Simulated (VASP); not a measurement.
Wanted: the native input for a VASP 6.6.1 run.

| Quantity | Value |
| --- | --- |
| Task | single point |
| Functional | PBEsol |
| Potentials or basis | VASP PAW PBE potentials, release 64 (Zr_sv, O) |
| Cutoff | 520 eV |
| k mesh | 5 × 5 × 5 |
| Occupations | gaussian, width 0.1 eV |
| Spin | no spin polarisation |
| Dipole correction | no |
| Further INCAR settings | ALGO = Normal; EDIFF = 1e-06; NBANDS = 29 |

The structure of Zr2O3 (a cell with a defect) (Cubic zirconia) lies in POSCAR:

```
Zr2O3
1.0
    0.0000000000      5.0700000000      5.0700000000
    2.5350000000      0.0000000000      2.5350000000
    2.5350000000      2.5350000000      0.0000000000
Zr O
2 3
Direct
    0.0000000000      0.0000000000      0.0000000000
    0.5000000000      0.0000000000      0.0000000000
    0.3750000000      0.7500000000      0.7500000000
    0.6250000000      0.2500000000      0.2500000000
    1.1180050296      0.3556786982      0.3556786982
```

One way to write it, as run:

INCAR

```
ALGO = Normal
EDIFF = 1E-6
ENCUT = 520
GGA = PS
ISIF = 2
ISMEAR = 0
LASPH = True
LCHARG = False
LREAL = False
LWAVE = False
NBANDS = 29
NELM = 100
PREC = Accurate
SIGMA = 0.1
```

KPOINTS

```
k-points
0
Gamma
  5 5 5
```

Potentials or basis: VASP PAW PBE potentials, release 64 (Zr_sv, O).

Run with:

```console
$ cat potpaw_PBE.64/Zr_sv/POTCAR potpaw_PBE.64/O/POTCAR > POTCAR
$ mpirun -np 1 vasp_std > vasp.out
```

It gave:

The pressure is 1.7 GPa and the largest force is 1.615 eV/Å. The band gap on the k mesh is 0.36 eV, indirect (least direct gap 0.68 eV).

Caveat: the k mesh is coarse (spacing up to 0.43 Å⁻¹), so the values aren't converged; the PAW data sets were made with another functional, which shifts forces and pressure a little.

It took 60 s on 1 thread of Intel(R) Xeon(R) Platinum 8488C (Sapphire Rapids), on a shared host, peak memory 0.21 GiB.
